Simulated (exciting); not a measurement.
YSe, 2 atoms in the cell. The structure is cubic, space group Fm-3m (No. 225). The conventional cell has a = 5.703 Å, b = 5.703 Å, c = 5.703 Å, α = 90.00°, β = 90.00°, γ = 90.00°. Y (site symmetry m-3m) is surrounded by 6 Se at 2.85 Å. Se (site symmetry m-3m) has 6 Y at 2.85 Å as nearest neighbours. 

```yaml
Program: exciting sodium
Task: single point
Functional: PBE
Potentials_or_basis: all-electron LAPW+lo, shipped species files, valence relativity iora*
rgkmax: 9
k_mesh: 8 × 8 × 8
Occupations: fermi-dirac, width 0.05 eV
Spin: no spin polarisation
gmaxvr_cutoff_of_density_and_potential: 14 1/bohr
lmaxapw_and_lmaxmat: 10
lmaxvr: 8
nempty: 14
Valence_relativity: iora*
epsengy: 1e-05 Ha
epspot: 1e-05 Ha
maxscl: 60
Muffin-tin_radii: Y 2.3, Se 2.0 bohr
```

Potentials or basis: all-electron LAPW+lo, shipped species files, valence relativity iora*.

The run is started by

```sh
$ OMP_NUM_THREADS=1 exciting_smp
```

Hardware: 1 thread of Arm Neoverse V1, on a shared host.

Problem. Estimate the wall time of this run.

Solution. Wall time 3.2 min on 1 thread of Arm Neoverse V1, on a shared host, peak memory 0.14 GiB. Counts: scf iterations 14, plane waves 531.
